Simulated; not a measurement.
Crystal: MgNi3C.

```
Ni Mg C
1.0
     3.80890    0.00000    0.00000
     0.00000    3.80890    0.00000
     0.00000    0.00000    3.80890
Ni Mg C
3 1 1
Cartesian
  1.9044 1.9044 0.0000
  1.9044 0.0000 1.9044
  0.0000 1.9044 1.9044
  0.0000 0.0000 0.0000
  1.9044 1.9044 1.9044
```

Alike in all runs: program unnamed; functional PBE; potentials or basis built-in PAW; cutoff 420 eV (not typed: the program's choice for these potentials); k mesh 6 × 6 × 6; occupations fermi-dirac, width 0.05 eV.

Starts and where they ended:

```tsv
start	free energy over the lowest (meV/atom)	net moment (μB)	site or absolute moments (μB)	gap
collinear spin, ferromagnetic start of up to 2 μB; fixed moment 6	1328.0	6.00	Ni +1.34; Mg +0.25; C +0.45	-
collinear spin, program default start; fixed moment 0	0.0	0.00	-	-
collinear spin, ferromagnetic start of up to 1.5 μB; fixed moment 4.5	683.5	4.50	Ni +1.08; Mg +0.15; C +0.31	-
collinear spin, ferromagnetic start of up to 0.27 μB; fixed moment 0.8	5.4	0.80	Ni +0.23; Mg -0.00; C +0.06	-
collinear spin, ferromagnetic start of up to 0.73 μB; fixed moment 2.2	86.1	2.20	Ni +0.59; Mg +0.01; C +0.19	-
collinear spin, ferromagnetic start of up to 0.5 μB; fixed moment 1.5	28.7	1.50	Ni +0.41; Mg -0.00; C +0.14	-
collinear spin, ferromagnetic start of up to 1 μB; fixed moment 3	209.6	3.00	Ni +0.79; Mg +0.04; C +0.22	-
collinear spin, ferromagnetic start of up to 1.27 μB; fixed moment 3.8	430.1	3.80	Ni +0.95; Mg +0.09; C +0.26	-
```

All polarised runs hold their moment fixed, so the table maps the energy against it. A still lower state may exist.

Caveats: the total moment is fixed, so each spin has its own Fermi level.

Cost: 8 timed runs behind this (PBE single point; inputs of 5 atoms) took 1.6 to 4.8 s of wall time each (median 3.2 s), on 2 threads of Arm Neoverse V2. Launch command: `dft run input.yaml --threads 2 --pin off --max-ram 5632MiB --backend cpu --events-out ev --progress --plain --runs-dir out`. The hosts were shared, so the times are rough. The program was a development build.
